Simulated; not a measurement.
# Sr (Im-3m): equation of state

Aim: energy against volume of Sr in PBE, for its equilibrium volume and stiffness.

All numbers are computed with an electronic-structure code; they aren't measurements. Logs are shortened: lines on timing, memory, paths and dates and some standing lists are left out, and cuts for length are marked.

## Step 1: The structure

The structure is cubic, space group Im-3m (No. 229). The conventional cell has a = 4.870 Å, b = 4.870 Å, c = 4.870 Å, α = 90.00°, β = 90.00°, γ = 90.00°. Sr (site symmetry m-3m) is surrounded by 8 Sr at 4.22 Å.

This isn't the form of Sr at room conditions, which is fcc.

## Step 2: Single point, PBE, 54.29 Å³/atom (volume scaled by 0.94)

File input.yaml:

```yaml
crystal:
  lattice:
    - [-2.3852921747, 2.3852921747, 2.3852921747]
    - [2.3852921747, -2.3852921747, 2.3852921747]
    - [2.3852921747, 2.3852921747, -2.3852921747]
  atoms:
    - { symbol: Sr, position: [0.0, 0.0, 0.0] }
hamiltonian:
  xc: pbe
  pseudopotentials: { kind: paw }
kpoints:
  mp_grid: { grid: [8, 8, 8] }
scf:
  occupations: { method: fermi_dirac, width: 0.05 }
output:
  forces: true
  stress: true
  eigenvalues: true
  write_density: true
  write_potential: true
  elf: true
  volumetric_format: npy
```

Potentials or basis: built-in PAW.

Command:

```
$ dft run input.yaml --threads 1 --pin off --max-ram 2560MiB --backend cpu --events-out ev --progress --plain --runs-dir out
```

The log of the run:

```text
Warning: RAYON_NUM_THREADS=1 ignored (pool sized by the plan → 1); use --threads N
Engine: dft, x86_64-unknown-linux-gnu
Pseudopotentials: kind: paw
Pseudopotential: Sr, paw, valence charge 10, recommended cutoff 420 eV (normal), Sr.paw
Functional definition: PBE
  parameter kappa = 0.804
  parameter beta = 0.06672455060314922
  exchange = pbe_x(kappa = kappa, mu = beta*pi^2/3)
  correlation = pbe_c(beta = beta)
Crystal: 1 atoms, lattice volume = 54.286 Å³
Basis set: ecut = 420 eV, 1055 PW (Γ), exchange–correlation on 60×60×60 points (8 copies of the dense FFT grid, shifted against one another)
Bands: 9, of which v1, the nominal top of the filled ones, is band 5 counted from 1 (4 counted from 0)
Symmetry: 48 space group operations
Space group: Im-3m (ITA 229), of the structure as read, at distance tolerance 3.8e-5 Å
k-points: 29 of 512
Non-local potential: Sr, projectors of the file, l = 0: 3, l = 1: 2, l = 2: 2
PAW form: soft (Blöchl's): semilocal exchange-correlation on the pseudo side does not see the compensation charge
PAW one-centre angular grid: Sr, 110 points (default); XC on 64 Gauss nodes
Initial density: superposition of atomic densities (neutral atoms: chi_scale 0, normalization atom), corrected by the library's trained network
Initial wavefunctions: pseudopotential atomic-orbital guess
Functional: x = pbe(κ = 0.804, μ = 0.2195149727645171), c = pbe(β = 0.06672455060314922)
SCF iter   1: F=—  HF=-3544.220625 eV  |F-HF|=—  |Δ(HF+E_count)|=         —  Δρ=8.68e-4  dr2=2.75e-4  ethr=1.77e-3  ⟨swp⟩=7.2  Hψ=2309  notcnv=0
preconditioner: auto → Kerker (q_TF=auto, 2.058 Å⁻¹)  [metal: Δε(μ)=0.062 eV  Ē_g=3.522 eV  σ=0.050 eV  W_gap=0.30  n_scr=12 (ndim 8)  ℏωp=7.1 eV  f_vac=0.000  D(μ)=0.83/eV (n_scr^D=0)]
SCF iter   2: F=—  HF=-3544.221055 eV  |F-HF|=—  |Δ(HF+E_count)|=   4.30e-4  Δρ=4.35e-4  dr2=8.47e-5  ethr=2.75e-6  ⟨swp⟩=3.4  Hψ=781  notcnv=0
SCF iter   3: F=—  HF=-3544.221142 eV  |F-HF|=—  |Δ(HF+E_count)|=   8.67e-5  Δρ=1.23e-4  dr2=8.42e-6  ethr=8.47e-7  ⟨swp⟩=2.9  Hψ=377  notcnv=0
SCF iter   4: F=—  HF=-3544.221146 eV  |F-HF|=—  |Δ(HF+E_count)|=   4.54e-6  Δρ=3.57e-5  dr2=9.33e-7  ethr=8.42e-8  ⟨swp⟩=1.9  Hψ=290  notcnv=0
iter 5 did not close the SCF: its close was put off for the readings that it lacked (scf_convergence_deferred on its scf_iter line)
SCF iter   5: F=-3544.221147 eV  HF=-3544.221147 eV  |F-HF|=8.10e-9  |Δ(HF+E_count)|=   2.41e-7  Δρ=7.35e-6  dr2=2.46e-8  ethr=9.33e-9  ⟨swp⟩=1.9  Hψ=290  notcnv=0
SCF iter   6: F=-3544.221147 eV  HF=-3544.221147 eV  |F-HF|=3.63e-10  |Δ(HF+E_count)|=   1.00e-8  Δρ=1.21e-6  dr2=8.37e-10  ethr=2.46e-10  ⟨swp⟩=6.7  Hψ=1768  notcnv=0
SCF 1 converged in 6 iterations: F = -3544.221147 eV  dr2 = 8.37e-10
SCF converged after 6 iterations
Free energy (F): -3544.221147 eV
Harris-Foulkes:  -3544.221147 eV  (|F-HF|=3.63e-10)
Internal energy: -3544.213555 eV  (E = F + TS)
E sigma→0 (E₀):  -3544.217351 eV
Entropy (-TS):   -0.007591 eV (-7.591 meV/atom)
Fermi energy:    5.141252 eV
--- Per-component energies (eV) ---
  E_band       = -135.112891
  E_kinetic    = 241.555304
  E_local      = -767.220659  (includes V_loc(G=0)·N_el)
  E_nonlocal   = 202.796989
  E_hartree    = 193.887307
  E_xc         = -171.285765
  E_vxc        = -159.331646  (∫ρ·V_xc dr)
  E_paw        = -2694.709283  (= ΣΔE_a)
  E_vpaw       = -40.687858  (= ΣTr[D̂ρ^β])
  E_aug_tail   = -0.000001  (compensation charges beyond the density's cutoff)
  E_ewald      = -549.237448
  E_smearing   = -0.007591  (= −TS)
  E_closure    = 0.000000  (closes the sum)
  Σ components = -3544.221147   (vs F -3544.221147, Δ=0.00e0)
--- Forces (eV/Å), atoms counted from 1 ---
  atom   1  Sr     0.00000000    -0.00000000     0.00000000
  max |Σ_I F_I| component: 5.18e-31 eV/Å
--- Stress (GPa, compression-positive) ---
       -0.062880      -0.000000       0.000000
        0.000000      -0.062880      -0.000000
        0.000000       0.000000      -0.062880
  P = ⅓ Tr σ = -0.0629 GPa (-0.629 kbar)
--- Band table (eV; the first three rows and the last of 29) ---
  k-point 0: bands = ["-31.3942", "-13.2796", "-13.2796", "-13.2796", "1.5022", "7.5617", "7.5617", "7.5617", "8.9002"]
  k-point 1: bands = ["-31.3918", "-13.3110", "-13.2899", "-13.2796", "1.7689", "7.3339", "7.3578", "7.8203", "8.6339"]
  k-point 2: bands = ["-31.3860", "-13.3854", "-13.3144", "-13.2797", "2.5086", "6.6177", "6.8837", "8.5712", "8.6518"]
  k-point 28: bands = ["-31.3654", "-13.4283", "-13.4283", "-13.4283", "5.0155", "5.0155", "8.8029", "8.8029", "8.8029"]
```

It took 0.73 s on 1 thread of AMD EPYC 9R45 (Zen 5), shared host; peak memory 0.34 GiB.

What came out:

* Free energy: -3544.2211 eV
* Pressure: -0.1 GPa
* Band gap on the k mesh: none (metal or under the smearing width)

Caveat: the cell was measured hot, at 901 K.

## Step 3: Single point, PBE, 55.44 Å³/atom (volume scaled by 0.96)

File input.yaml:

```yaml
crystal:
  lattice:
    - [-2.4020905604, 2.4020905604, 2.4020905604]
    - [2.4020905604, -2.4020905604, 2.4020905604]
    - [2.4020905604, 2.4020905604, -2.4020905604]
  atoms:
    - { symbol: Sr, position: [0.0, 0.0, 0.0] }
hamiltonian:
  xc: pbe
  pseudopotentials: { kind: paw }
kpoints:
  mp_grid: { grid: [8, 8, 8] }
scf:
  occupations: { method: fermi_dirac, width: 0.05 }
output:
  forces: true
  stress: true
  eigenvalues: true
```

Potentials or basis: built-in PAW.

Command:

```
$ dft run input.yaml --threads 1 --pin off --max-ram 2560MiB --backend cpu --events-out ev --progress --plain --runs-dir out
```

The log of the run:

```text
Warning: RAYON_NUM_THREADS=1 ignored (pool sized by the plan → 1); use --threads N
[... 8 set-up lines as earlier in the session ...]
Crystal: 1 atoms, lattice volume = 55.441 Å³
Basis set: ecut = 420 eV, 1061 PW (Γ), exchange–correlation on 60×60×60 points (8 copies of the dense FFT grid, shifted against one another)
Bands: 9, of which v1, the nominal top of the filled ones, is band 5 counted from 1 (4 counted from 0)
[... 2 set-up lines as earlier in the session ...]
k-points: 29 of 512
[... 6 set-up lines as earlier in the session ...]
SCF iter   1: F=—  HF=-3544.219326 eV  |F-HF|=—  |Δ(HF+E_count)|=         —  Δρ=8.27e-4  dr2=2.37e-4  ethr=1.77e-3  ⟨swp⟩=7.3  Hψ=2305  notcnv=0
preconditioner: auto → Kerker (q_TF=auto, 2.051 Å⁻¹)  [metal: Δε(μ)=0.040 eV  Ē_g=3.484 eV  σ=0.050 eV  W_gap=0.19  n_scr=12 (ndim 8)  ℏωp=7.1 eV  f_vac=0.000  D(μ)=0.91/eV (n_scr^D=0)]
SCF iter   2: F=—  HF=-3544.219732 eV  |F-HF|=—  |Δ(HF+E_count)|=   4.06e-4  Δρ=4.04e-4  dr2=6.95e-5  ethr=2.37e-6  ⟨swp⟩=3.4  Hψ=782  notcnv=0
SCF iter   3: F=—  HF=-3544.219820 eV  |F-HF|=—  |Δ(HF+E_count)|=   8.88e-5  Δρ=1.17e-4  dr2=7.60e-6  ethr=6.95e-7  ⟨swp⟩=2.6  Hψ=348  notcnv=0
SCF iter   4: F=—  HF=-3544.219826 eV  |F-HF|=—  |Δ(HF+E_count)|=   5.30e-6  Δρ=3.50e-5  dr2=8.40e-7  ethr=7.60e-8  ⟨swp⟩=1.9  Hψ=291  notcnv=0
iter 5 did not close the SCF: its close was put off for the readings that it lacked (scf_convergence_deferred on its scf_iter line)
SCF iter   5: F=-3544.219826 eV  HF=-3544.219826 eV  |F-HF|=4.22e-9  |Δ(HF+E_count)|=   3.13e-7  Δρ=6.27e-6  dr2=2.35e-8  ethr=8.40e-9  ⟨swp⟩=1.9  Hψ=291  notcnv=0
SCF iter   6: F=-3544.219826 eV  HF=-3544.219826 eV  |F-HF|=1.75e-10  |Δ(HF+E_count)|=   5.81e-9  Δρ=1.03e-6  dr2=7.76e-10  ethr=2.35e-10  ⟨swp⟩=3.6  Hψ=1213  notcnv=0
SCF 1 converged in 6 iterations: F = -3544.219826 eV  dr2 = 7.76e-10
SCF converged after 6 iterations
Free energy (F): -3544.219826 eV
Harris-Foulkes:  -3544.219826 eV  (|F-HF|=1.75e-10)
Internal energy: -3544.211686 eV  (E = F + TS)
E sigma→0 (E₀):  -3544.215756 eV
Entropy (-TS):   -0.008140 eV (-8.140 meV/atom)
Fermi energy:    5.004578 eV
--- Per-component energies (eV) ---
  E_band       = -136.881389
  E_kinetic    = 241.364069
  E_local      = -772.990802  (includes V_loc(G=0)·N_el)
  E_nonlocal   = 202.783655
  E_hartree    = 195.930582
  E_xc         = -171.196355
  E_vxc        = -159.210495  (∫ρ·V_xc dr)
  E_paw        = -2694.706334  (= ΣΔE_a)
  E_vpaw       = -40.689575  (= ΣTr[D̂ρ^β])
  E_aug_tail   = -0.000001  (compensation charges beyond the density's cutoff)
  E_ewald      = -545.396501
  E_smearing   = -0.008140  (= −TS)
  E_closure    = 0.000000  (closes the sum)
  Σ components = -3544.219826   (vs F -3544.219826, Δ=0.00e0)
--- Forces (eV/Å), atoms counted from 1 ---
  atom   1  Sr     0.00000000    -0.00000000     0.00000000
  max |Σ_I F_I| component: 5.18e-31 eV/Å
--- Stress (GPa, compression-positive) ---
       -0.299454       0.000000       0.000000
        0.000000      -0.299454       0.000000
       -0.000000       0.000000      -0.299454
  P = ⅓ Tr σ = -0.2995 GPa (-2.995 kbar)
--- Band table (eV; the first three rows and the last of 29) ---
  k-point 0: bands = ["-31.5816", "-13.4708", "-13.4708", "-13.4708", "1.3886", "7.3904", "7.3904", "7.3904", "8.7042"]
  k-point 1: bands = ["-31.5794", "-13.4998", "-13.4803", "-13.4708", "1.6501", "7.1680", "7.1908", "7.6426", "8.4447"]
  k-point 2: bands = ["-31.5742", "-13.5688", "-13.5032", "-13.4708", "2.3772", "6.4620", "6.7275", "8.3756", "8.4590"]
  k-point 28: bands = ["-31.5555", "-13.6092", "-13.6092", "-13.6092", "4.8975", "4.8975", "8.5744", "8.5744", "8.5744"]
```

It took 0.53 s on 1 thread of AMD EPYC 9R45 (Zen 5), shared host; peak memory 0.34 GiB.

Results:

```yaml
Free_energy: -3544.2198 eV
Pressure: -0.3 GPa
Band_gap_on_the_k_mesh: none (metal or under the smearing width)
```

Caveat: the cell was measured hot, at 901 K.

## Step 4: Single point, PBE, 56.60 Å³/atom (volume scaled by 0.98)

Edit input.yaml of step 3 so:

```diff
@@ -2,5 +2,5 @@
   lattice:
-    - [-2.4020905604, 2.4020905604, 2.4020905604]
-    - [2.4020905604, -2.4020905604, 2.4020905604]
-    - [2.4020905604, 2.4020905604, -2.4020905604]
+    - [-2.4186572257, 2.4186572257, 2.4186572257]
+    - [2.4186572257, -2.4186572257, 2.4186572257]
+    - [2.4186572257, 2.4186572257, -2.4186572257]
   atoms:
```

Command:

```
$ dft run input.yaml --threads 1 --pin off --max-ram 2560MiB --backend cpu --events-out ev --progress --plain --runs-dir out
```

Wall time 0.53 s (1 thread of AMD EPYC 9R45 (Zen 5), shared host); peak memory 0.34 GiB.

It converged, with:

- Free energy: -3544.2169 eV
- Pressure: -0.5 GPa
- Band gap on the k mesh: none (metal or under the smearing width)

Caveat: the cell was measured hot, at 901 K.

## Step 5: Single point, PBE, 57.75 Å³/atom

Edit input.yaml of step 4 so:

```diff
@@ -2,5 +2,5 @@
   lattice:
-    - [-2.4186572257, 2.4186572257, 2.4186572257]
-    - [2.4186572257, -2.4186572257, 2.4186572257]
-    - [2.4186572257, 2.4186572257, -2.4186572257]
+    - [-2.435, 2.435, 2.435]
+    - [2.435, -2.435, 2.435]
+    - [2.435, 2.435, -2.435]
   atoms:
```

Command:

```
$ dft run input.yaml --threads 1 --pin off --max-ram 2560MiB --backend cpu --events-out ev --progress --plain --runs-dir out
```

Wall time 0.54 s (1 thread of AMD EPYC 9R45 (Zen 5), shared host); peak memory 0.31 GiB.

Results (log left out):

```yaml
Free_energy: -3544.2125 eV
Pressure: -0.7 GPa
Band_gap_on_the_k_mesh: none (metal or under the smearing width)
```

Caveat: the cell was measured hot, at 901 K.

## Step 6: Single point, PBE, 58.91 Å³/atom (volume scaled by 1.02)

Edit input.yaml of step 5 so:

```diff
@@ -2,5 +2,5 @@
   lattice:
-    - [-2.435, 2.435, 2.435]
-    - [2.435, -2.435, 2.435]
-    - [2.435, 2.435, -2.435]
+    - [-2.4511262978, 2.4511262978, 2.4511262978]
+    - [2.4511262978, -2.4511262978, 2.4511262978]
+    - [2.4511262978, 2.4511262978, -2.4511262978]
   atoms:
```

Potentials or basis: built-in PAW.

Command:

```
$ dft run input.yaml --threads 1 --pin off --max-ram 2560MiB --backend cpu --events-out ev --progress --plain --runs-dir out
```

Wall time 0.53 s (1 thread of AMD EPYC 9R45 (Zen 5), shared host); peak memory 0.34 GiB.

It converged, with:

| Property | Result |
| --- | --- |
| Free energy | -3544.2068 eV |
| Pressure | -0.9 GPa |
| Band gap on the k mesh | none (metal or under the smearing width) |

Caveat: the cell was measured hot, at 901 K.

## Step 7: Single point, PBE, 60.06 Å³/atom (volume scaled by 1.04)

Edit input.yaml of step 6 so:

```diff
@@ -2,5 +2,5 @@
   lattice:
-    - [-2.4511262978, 2.4511262978, 2.4511262978]
-    - [2.4511262978, -2.4511262978, 2.4511262978]
-    - [2.4511262978, 2.4511262978, -2.4511262978]
+    - [-2.4670431483, 2.4670431483, 2.4670431483]
+    - [2.4670431483, -2.4670431483, 2.4670431483]
+    - [2.4670431483, 2.4670431483, -2.4670431483]
   atoms:
```

Command:

```
$ dft run input.yaml --threads 1 --pin off --max-ram 2560MiB --backend cpu --events-out ev --progress --plain --runs-dir out
```

It took 0.56 s on 1 thread of AMD EPYC 9R45 (Zen 5), shared host; peak memory 0.34 GiB.

It converged, with:

| Property | Result |
| --- | --- |
| Free energy | -3544.2000 eV |
| Pressure | -1.0 GPa |
| Band gap on the k mesh | none (metal or under the smearing width) |

Caveat: the cell was measured hot, at 901 K.

## Step 8: Single point, PBE, 61.22 Å³/atom (volume scaled by 1.06)

Edit input.yaml of step 7 so:

```diff
@@ -2,5 +2,5 @@
   lattice:
-    - [-2.4670431483, 2.4670431483, 2.4670431483]
-    - [2.4670431483, -2.4670431483, 2.4670431483]
-    - [2.4670431483, 2.4670431483, -2.4670431483]
+    - [-2.4827572226, 2.4827572226, 2.4827572226]
+    - [2.4827572226, -2.4827572226, 2.4827572226]
+    - [2.4827572226, 2.4827572226, -2.4827572226]
   atoms:
```

Command:

```
$ dft run input.yaml --threads 1 --pin off --max-ram 2560MiB --backend cpu --events-out ev --progress --plain --runs-dir out
```

It took 0.56 s on 1 thread of AMD EPYC 9R45 (Zen 5), shared host; peak memory 0.35 GiB.

Results (log left out):

* Free energy: -3544.1921 eV
* Pressure: -1.2 GPa
* Band gap on the k mesh: none (metal or under the smearing width)

Caveat: the cell was measured hot, at 901 K.

## Step 9: Equation of state, PBE

Potentials or basis: built-in PAW.

No new run: the results of the series are fitted here.

Results:

```
Equilibrium volume : 54.00 Å³/atom (rough: see the caveat)
Bulk modulus       : 12.0 GPa (rough)
```

Energy against volume, from the lowest point:
```tsv
volume (Å³/atom)	energy (meV/atom)
54.286	0.00
55.441	1.32
56.596	4.26
57.751	8.64
58.906	14.31
60.061	21.13
61.216	29.00
```

Caveat: the minimum lies near or beyond the end of the volumes run; the cell was measured hot, at 901 K.
